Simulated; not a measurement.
Straining SrZrO₃

These are results of an electronic-structure code, DFT r2SCAN, scalar-relativistic, plane waves, PAW, not measurements. (500 eV cutoff, 6×6×6 k-mesh, Gaussian smearing of 0.02 eV, no spin polarisation)

The relaxed crystal:

```
Sr Zr O
1.0
     4.14736    0.00000    0.00000
     0.00000    4.14736    0.00000
     0.00000    0.00000    4.14736
Sr Zr O
1 1 3
Cartesian
  2.0737 2.0737 2.0737
  0.0000 0.0000 0.0000
  0.0000 2.0737 0.0000
  0.0000 0.0000 2.0737
  2.0737 0.0000 0.0000
```

Deformation: uniaxial strain along c, with the lengths of a and b and the atoms relaxed and the angles held, all within the symmetry that the strain leaves. Energies are extrapolated to zero smearing. Gaps are generalised Kohn–Sham gaps over the whole zone.

```csv
strain (%),ΔE (meV/atom),a (Å),b (Å),c (Å),gap (eV)
-4.5,33.4,4.184,4.184,3.961,3.80
-3.0,14.0,4.172,4.172,4.023,3.83
-1.5,3.3,4.159,4.159,4.085,3.87
+0.0,0.0,4.147,4.147,4.147,3.90
+1.5,3.0,4.136,4.136,4.210,3.84
+3.0,11.2,4.125,4.125,4.272,3.78
+4.5,23.9,4.115,4.115,4.334,3.72
```

Q: What stiffness (1/V) d²E/dε² at zero strain does a cubic fit over all points give?

A: A cubic fit gives (1/V) d²E/dε² = 318 GPa at zero strain (Young's modulus along this axis, angles held).

Q: How does the free axis a answer a small strain?

A: Between the innermost points its strain is -0.19 times the applied one.

Q: How fast does the gap move with strain on either side?

A: 24 meV per percent on the compressed side and -44 meV per percent on the stretched side; it is indirect at -1.5 %, indirect at zero and indirect at +1.5 %.

Symmetry holds off the tilts and polar distortions that many cubic perovskites undergo.

Timing: 14 of the runs behind this (inputs of 5 atoms) took 3.3 to 44 s of wall time each (median 26 s), on one thread of Intel Xeon 6975P-C (Granite Rapids) or Intel Xeon Platinum 8259CL (Skylake/Cascade Lake). Among them: r2SCAN single point, 3.3 s; r2SCAN cell relaxation (6 runs), 39 to 44 s each. Launch command: `dft run input.yaml --threads 1 --pin off --max-ram 2560MiB --backend cpu --events-out ev --progress --plain --runs-dir out`. This isn't a like-for-like benchmark. The hosts were shared, and the program was a development build.
